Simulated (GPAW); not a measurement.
The system is SrFeO3.

```
Sr Fe O
1.0
     3.82881    0.00000    0.00000
     0.00000    3.82881    0.00000
     0.00000    0.00000    3.82881
Sr Fe O
1 1 3
Direct
  0.00000 0.00000 0.00000
  0.50000 0.50000 0.50000
  0.50000 0.50000 0.00000
  0.50000 0.00000 0.50000
  0.00000 0.50000 0.50000
```

The cell is a database's computed one.

Base run:

* Program: GPAW 26.7.0
* Functional: PBEsol
* Potentials or basis: PAW data sets generated in the run's folder for this functional
* Cutoff: 800 eV
* Basis: pw
* k mesh: 6 × 6 × 6
* Occupations: fermi-dirac, width 0.05 eV
* Spin: collinear spin, ferromagnetic start
* Starting moments: [0.0, 3.0, 0.0, 0.0, 0.0] μB
* Hubbard terms: Fe d U = 1 eV

Its results: pressure -0.6 GPa; net moment 3.83 μB per cell; site moments Sr +0.01; Fe +3.19; O +0.12 μB.

Task: The run is repeated on the same cell with these changes: hubbard terms from Fe d U = 1 eV to Fe d U = 4 eV. What comes out?

Result: Pressure 3.7 GPa; net moment 4.08 μB per cell; site moments Sr +0.01; Fe +3.73; O +0.06 μB.

Caveats: a cell with one magnetic atom can't hold antiferromagnetic order, which such compounds often take.

Cost: of two timed runs behind this (PBEsol+U band structure; inputs of 5 atoms), the shorter took 5.9 min of wall time and the longer 6.3 min, on one thread of Intel Xeon at 2.5 GHz (Skylake/Cascade Lake). The hosts were shared, so the times are rough.
